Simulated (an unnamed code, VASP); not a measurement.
# Cross-check of Ga4Ni3 between VASP and the unnamed code

Aim: how closely do two programs agree when they are given the same cell, functional and k mesh?

Program: the unnamed code. Level of theory: plane waves, with VASP 6.6.1 beside it; single point at LDA, single point at PBE and single point at RPBE. Results are calculated unless marked as measured.

The database entry behind the starting cell differs from later determinations by our own check (about 0.2 % long), so it need not match the best structure at ambient conditions.

## Step 1: The structure

The cell holds 7 atoms: 4 Ga and 3 Ni. Cell: a = 2.886 Å, b = 2.886 Å, c = 23.658 Å, α = 90.0°, β = 90.0°, γ = 90.0°. It derives from GaNi. The (1 0 0) slab of GaNi, cut from the database cell (so at first; earlier steps may have moved the atoms). Vacuum lies along c.

## Step 2: VASP: single point, LDA

With cell and atoms fixed, the geometry can't cause a difference; cores, projectors, grids and the points listed under the comparison can.

Lines of VASP's logs that name or quote its potential files are left out.

Contents of INCAR:

```
SYSTEM = Ga4Ni3
PREC = Normal
ENCUT = 450
EDIFF = 1E-06
NELM = 120
ISMEAR = 0
SIGMA = 0.05
LREAL = .FALSE.
ALGO = Normal
GGA = CA
NBANDS = 65
ISPIN = 2
MAGMOM = 0 0 0 0 1 1 1
LMAXMIX = 4
LORBIT = 11
LWAVE = .FALSE.
LCHARG = .FALSE.
KPAR = 4
IDIPOL = 3
LDIPOL = .TRUE.
DIPOL = 0.5 0.5 0.5
LVHAR = .TRUE.
LVACPOTAV = .TRUE.
```

Contents of POSCAR:

```
Ga4Ni3
1.0
    2.8860000000      0.0000000000      0.0000000000
    0.0000000000      2.8860000000      0.0000000000
    0.0000000000      0.0000000000     23.6580000000
Ga Ni
4 3
Direct
    0.0000000000      0.0000000000      0.3170175000
    0.0000000000      0.0000000000      0.4390058300
    0.0000000000      0.0000000000      0.5609941700
    0.0000000000      0.0000000000      0.6829825000
    0.5000000000      0.5000000000      0.3780116700
    0.5000000000      0.5000000000      0.5000000000
    0.5000000000      0.5000000000      0.6219883300
```

Contents of KPOINTS:

```
Automatic mesh
0
Gamma
9 9 1
0 0 0
```

The projector-augmented-wave data sets are Ga_d and Ni_pv (PBE family, release 64).

Command:

```console
$ mpirun -np 4 vasp_std
```

Numbers of over 12 decimals in the logs are rounded to 6 here.

What it wrote:

```text
[banner, memory and clock lines left out]
running    4 mpi-ranks, on    1 nodes
 distrk:  each k-point on    1 cores,    4 groups
 distr:  one band on    1 cores,    1 groups

 POSCAR found type information on POSCAR GaNi
 POSCAR found :  2 types and       7 ions
|                                                                             |
|               ----> ADVICE to this user running VASP <----                  |
|                                                                             |
|     You enforced a specific xc type in the INCAR file but a different       |
|     [... a line on the potential file left out ...]
|     I HOPE YOU KNOW WHAT YOU ARE DOING!                                     |
|                                                                             |

 LDA part: xc-table for (Slater(with rela. corr.)+CA(PZ))
 , standard interpolation
 POSCAR, INCAR and KPOINTS ok, starting setup
 FFT: planning ... GRIDC
 FFT: planning ... GRID_SOFT
 FFT: planning ... GRID
 WAVECAR not read
 entering main loop
       N       E                     dE             d eps       ncg     rms          rms(c)
DAV:   1     0.117507427903E+04    0.11751E+04   -0.51904E+04  4965   0.222E+03
DAV:   2     0.128643273116E+03   -0.10464E+04   -0.10050E+04  3948   0.740E+02
DAV:   3    -0.298140241523E+02   -0.15846E+03   -0.15366E+03  4459   0.235E+02
DAV:   4    -0.387614724280E+02   -0.89474E+01   -0.88766E+01  4661   0.574E+01
DAV:   5    -0.390273158415E+02   -0.26584E+00   -0.26560E+00  4880   0.102E+01    0.199E+01
DAV:   6    -0.430143474467E+02   -0.39870E+01   -0.53789E+01  4304   0.637E+01    0.304E+01
DAV:   7    -0.356813531296E+02    0.73330E+01   -0.15623E+01  4612   0.416E+01    0.627E+00
DAV:   8    -0.357690068662E+02   -0.87654E-01   -0.38733E+00  5170   0.211E+01    0.778E+00
DAV:   9    -0.354605061351E+02    0.30850E+00   -0.14256E+00  4675   0.122E+01    0.307E+00
DAV:  10    -0.354274699426E+02    0.33036E-01   -0.25429E-01  4672   0.357E+00    0.209E+00
DAV:  11    -0.354623257812E+02   -0.34856E-01   -0.85898E-02  4554   0.359E+00    0.171E+00
DAV:  12    -0.355020730186E+02   -0.39747E-01   -0.11577E-01  5037   0.541E+00    0.163E+00
DAV:  13    -0.355323748884E+02   -0.30302E-01   -0.84690E-02  4983   0.285E+00    0.891E-01
DAV:  14    -0.355538732484E+02   -0.21498E-01   -0.13660E-02  4499   0.169E+00    0.565E-01
[...]
DAV:  23    -0.355881505158E+02   -0.43915E-04   -0.10025E-05  3585   0.124E-02    0.896E-03
DAV:  24    -0.355881711113E+02   -0.20595E-04   -0.23636E-06  2917   0.965E-03    0.512E-03
DAV:  25    -0.355881847700E+02   -0.13659E-04   -0.11127E-06  2742   0.470E-03    0.325E-03
DAV:  26    -0.355881989359E+02   -0.14166E-04   -0.15003E-06  2709   0.451E-03    0.166E-03
DAV:  27    -0.355882074052E+02   -0.84693E-05   -0.13338E-06  2718   0.406E-03    0.981E-04
DAV:  28    -0.355882104518E+02   -0.30466E-05   -0.37350E-07  2541   0.334E-03    0.703E-04
DAV:  29    -0.355882117484E+02   -0.12966E-05   -0.14918E-07  2469   0.261E-03    0.342E-04
DAV:  30    -0.355882122159E+02   -0.46756E-06   -0.61952E-08  2509   0.184E-03
|                                                                             |
|           W    W    AA    RRRRR   N    N  II  N    N   GGGG   !!!           |
|           W    W   A  A   R    R  NN   N  II  NN   N  G    G  !!!           |
|           W    W  A    A  R    R  N N  N  II  N N  N  G       !!!           |
|           W WW W  AAAAAA  RRRRR   N  N N  II  N  N N  G  GGG   !            |
|           WW  WW  A    A  R   R   N   NN  II  N   NN  G    G                |
|           W    W  A    A  R    R  N    N  II  N    N   GGGG   !!!           |
|                                                                             |
|     Did not find any points to average over, which means that no vacuum     |
|     field-free region was found. Please increase the size of  your cell     |
|     in the dimension of the dipole correction to obtain accurate            |
|     workfunction values.                                                    |
|                                                                             |

   1 F= -.35588212E+02 E0= -.35585533E+02  d E =-.535862E-02  mag=     0.0000
```

From OUTCAR (step 2):

```text
ion  position               nearest neighbor table
   1  0.000  0.000  0.317-   5 2.50   5 2.50   5 2.50   5 2.50   2 2.89
   2  0.000  0.000  0.439-   5 2.50   5 2.50   5 2.50   5 2.50   6 2.50   6 2.50   6 2.50   6 2.50
                             1 2.89   3 2.89
   3  0.000  0.000  0.561-   7 2.50   7 2.50   7 2.50   7 2.50   6 2.50   6 2.50   6 2.50   6 2.50
                             4 2.89   2 2.89
   4  0.000  0.000  0.683-   7 2.50   7 2.50   7 2.50   7 2.50   3 2.89
   5  0.500  0.500  0.378-   2 2.50   2 2.50   2 2.50   2 2.50   1 2.50   1 2.50   1 2.50   1 2.50

  LATTYP: Found a simple tetragonal cell.
 ALAT       =     2.8860000000
 C/A-ratio  =     8.1975051975

 Subroutine GETGRP returns: Found 16 space group operations
 (whereof 16 operations were pure point group operations)

The static configuration has the point symmetry D_4h.

 Found     15 irreducible k-points:

   k-points           NKPTS =     15   k-points in BZ     NKDIM =     15   number of bands    NBANDS=     65

   dimension x,y,z NGX =    16 NGY =   16 NGZ =  126
   dimension x,y,z NGXF=    32 NGYF=   32 NGZF=  252

   ENCUT  =  450.0 eV  33.07 Ry    5.75 a.u.   4.99  4.99 40.92*2*pi/ulx,y,z

   NELECT =     100.0000    total number of electrons

 k-points in reciprocal lattice and weights: Automatic mesh
   0.00000000  0.00000000  0.00000000       0.012
   0.11111111  0.00000000  0.00000000       0.049
   0.22222222  0.00000000  0.00000000       0.049
   0.33333333  0.00000000  0.00000000       0.049
   0.44444444  0.00000000  0.00000000       0.049
   0.11111111  0.11111111  0.00000000       0.049
   0.22222222  0.11111111  0.00000000       0.099
   0.33333333  0.11111111  0.00000000       0.099
   0.44444444  0.11111111  0.00000000       0.099
[...]
0.44444444  0.33333333  0.00000000       0.099
   0.44444444  0.44444444  0.00000000       0.049

 dipolmoment           0.000000      0.000000     -0.000000 electrons x Angstroem

 average (electrostatic) potential at core
       1 -68.6561       2 -68.8260       3 -68.8260       4 -68.6561       5 -85.4308
       6 -85.4014       7 -85.4308

 E-fermi :   1.0654

 spin component 1
 k-point     1 :       0.0000    0.0000    0.0000
  band No.  band energies     occupation
    ...
     46      -0.3365      1.00000
     47      -0.3364      1.00000
     48      -0.2972      1.00000
     49       0.3763      1.00000
     50       0.5416      1.00000
     51       1.8305      0.00000
     52       3.8590      0.00000
     53       5.3880      0.00000
     54       5.9207      0.00000
     55       6.4228      0.00000
    ...

 k-point     2 :       0.1111    0.0000    0.0000
  band No.  band energies     occupation
    ...
     46      -0.4311      1.00000
     47      -0.3787      1.00000
     48      -0.3614      1.00000
     49       0.3989      1.00000
     50       0.6744      1.00000
     51       2.0874      0.00000
     52       4.1446      0.00000
     53       4.7318      0.00000
     54       5.6036      0.00000
     55       5.7390      0.00000
    ...

 k-point     3 :       0.2222    0.0000    0.0000
  band No.  band energies     occupation
    ...
     46      -0.6188      1.00000
     47      -0.4879      1.00000
     48      -0.3861      1.00000
     49       0.4533      1.00000
     50       1.0249      0.87407
     51       2.2705      0.00000
     52       2.6280      0.00000
     53       2.9949      0.00000
     54       4.5074      0.00000
     55       5.0194      0.00000
    ...

 k-point     4 :       0.3333    0.0000    0.0000
  band No.  band energies     occupation
    ...
     46      -0.6970      1.00000
     47      -0.5385      1.00000
     48      -0.3717      1.00000
     49       0.5014      1.00000
     50       0.8562      1.00000
     51       1.0969      0.18652
     52       1.3322      0.00000
     53       1.6144      0.00000
     54       3.7086      0.00000
     55       4.3450      0.00000
    ...

 k-point     5 :       0.4444    0.0000    0.0000
  band No.  band energies     occupation
    ...
     49       0.4044      1.00000
     50       0.4682      1.00000
     51       0.4802      1.00000
     52       0.8189      1.00000
     53       0.8692      1.00000
     54       3.6440      0.00000
     55       4.5575      0.00000
     56       5.7205      0.00000
     57       6.3916      0.00000
     58       7.8358      0.00000
    ...

 k-point     6 :       0.1111    0.1111    0.0000
  band No.  band energies     occupation
    ...
     46      -0.5085      1.00000
     47      -0.4843      1.00000
     48      -0.4327      1.00000
     49       0.4312      1.00000
     50       0.8263      1.00000
     51       2.3474      0.00000
     52       4.4245      0.00000
     53       4.9397      0.00000
     54       5.1463      0.00000
     55       5.8209      0.00000
    ...

  Total       -5.4132466     -5.4132466     -2.6417149      0.0000000     -0.0000000      0.0000000
  in kB      -44.0146965    -44.0146965    -21.4795831      0.0000000     -0.0000000      0.0000000
  external PRESSURE =     -36.5029920 kB  Pullay stress =       0.0000000 kB

  energy-cutoff  :      450.00
  volume of cell :      197.05
      direct lattice vectors                 reciprocal lattice vectors
     2.886000000  0.000000000  0.000000000     0.346500347  0.000000000  0.000000000
     0.000000000  2.886000000  0.000000000     0.000000000  0.346500347  0.000000000
     0.000000000  0.000000000 23.658000000     0.000000000  0.000000000  0.042269000

 POSITION                                       TOTAL-FORCE (eV/Angst)
 -----------------------------------------------------------------------------------
      0.00000      0.00000      7.50000         0.000000      0.000000      0.172891
      0.00000      0.00000     10.38600         0.000000      0.000000     -0.036891
      0.00000      0.00000     13.27200         0.000000      0.000000      0.036891
      0.00000      0.00000     16.15800         0.000000      0.000000     -0.172891
      1.44300      1.44300      8.94300        -0.000000     -0.000000      0.134670
      1.44300      1.44300     11.82900         0.000000      0.000000     -0.000000
      1.44300      1.44300     14.71500         0.000000     -0.000000     -0.134670
 -----------------------------------------------------------------------------------
    total drift:                                0.000000      0.000000      0.000000

  FREE ENERGIE OF THE ION-ELECTRON SYSTEM (eV)
  ---------------------------------------------------
  free  energy   TOTEN  =       -35.5882122159 eV

  energy  without entropy=      -35.5828535973  energy(sigma->0) =      -35.58553291

 vacuum level on the upper side and lower side of the slab         5.723         5.723

 total charge
# of ion       s       p       d       tot
------------------------------------------
    1        0.948   0.667   9.979  11.595
    2        0.851   0.859  10.041  11.751
    3        0.851   0.859  10.041  11.751
    4        0.948   0.667   9.979  11.595
    5        0.288   6.213   8.126  14.627
    6        0.279   6.219   8.137  14.634
    7        0.288   6.213   8.126  14.627
--------------------------------------------------
tot          4.454  21.697  64.430  90.581

 magnetization (x)
# of ion       s       p       d       tot
------------------------------------------
    1       -0.000  -0.000  -0.000  -0.000
    2        0.000   0.000  -0.000   0.000
    3        0.000   0.000  -0.000   0.000
    4       -0.000  -0.000  -0.000  -0.000
    5       -0.000   0.000   0.000   0.000
    6       -0.000  -0.000   0.000  -0.000
    7       -0.000   0.000   0.000   0.000
--------------------------------------------------
tot         -0.000   0.000   0.000   0.000

[... 5 further parts left out ...]
```

The moments of VASP's start collapse, so its state is non-magnetic.

(Part 1 of 3 ends here.)

[Lines on the potential files, build, host, timing and source positions are cut from VASP's logs without a mark.]

[Logs are printed without paths, hosts, clocks, repeated set-up lines and the standing remarks that a program may print on its own settings, such as how far it seeks lower states.]

[Hosts, paths, dates, database ids (printed as entryN), source tags and the programs' standing remarks are cut or masked in the printed files.]
